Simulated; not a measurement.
# What moves the field gradients of Ti5Si3?

Cell of run 1: an entry of the Crystallography Open Database (COD), ions relaxed with PBE at fixed cell.

```cif
data_Ti5Si3
_symmetry_space_group_name_H-M 'P6_3/mcm'
_symmetry_Int_Tables_number 193
_cell_length_a 7.4650
_cell_length_b 7.4650
_cell_length_c 5.1620
_cell_angle_alpha 90.000
_cell_angle_beta 90.000
_cell_angle_gamma 120.000
loop_
_atom_site_label
_atom_site_type_symbol
_atom_site_symmetry_multiplicity
_atom_site_Wyckoff_symbol
_atom_site_fract_x
_atom_site_fract_y
_atom_site_fract_z
Ti1 Ti 4 d 0.3333 0.6667 0.0000
Ti5 Ti 6 g 0.2507 0.0000 0.2500
Si Si 6 g 0.6083 0.0000 0.2500
```

One atom of each set is listed.

All runs are DFT with the program (plane waves and PAW, scalar-relativistic unless spin–orbit coupling is named, Γ-centred meshes, Fermi–Dirac smearing where given) in this cell.

Run 1: PBE, atoms relaxed; 420 eV, 6×6×7 k-points, smearing 0.05 eV.
Run 2: r2SCAN, at the relaxed atoms; 500 eV, 6×6×7 k-points, smearing 0.05 eV.
Run 3: LDA, at the relaxed atoms; 420 eV, 6×6×7 k-points, smearing 0.05 eV.
Run 4: PBEsol, at the relaxed atoms; 420 eV, 6×6×7 k-points, smearing 0.05 eV.

Problem. What does each run give, and what moves the gradients most?

Solution. 

```csv
run,Ti1 V_zz (η),Ti5 V_zz (η),Si V_zz (η)
1,-1.25 (0.00),-3.79 (0.21),3.28 (0.62)
2,-1.07 (0.00),-3.76 (0.17),3.27 (0.62)
3,-1.31 (0.00),-3.77 (0.23),3.32 (0.62)
4,-1.22 (0.00),-3.70 (0.23),3.26 (0.62)
```

V_zz in 10²¹ V/m². Against run 1, the gradient tensors on these sites move by at most 0.18 in run 2 (Ti1), 0.06 in run 3 (Ti1), 0.09 in run 4 (Ti5).

In runs 1, 2, 3, 4 there is no gap above 0.1 eV, so the gradients can move by 10 % or more with the k-mesh. The cell isn't the equilibrium one in run 3 (calculated pressure -8 GPa), and the entry's cell may itself be off.

Time and hardware: 4 timed runs behind this (inputs of 16 atoms) took 5.2 to 17 s of wall time each, on 4 threads of AMD EPYC 9R45 (Zen 5). Launch command: `dft run input.yaml --threads 4 --pin off --max-ram 8192MiB --backend cpu --events-out ev --progress --plain --runs-dir out`. The hosts were shared, and the program was a development build.
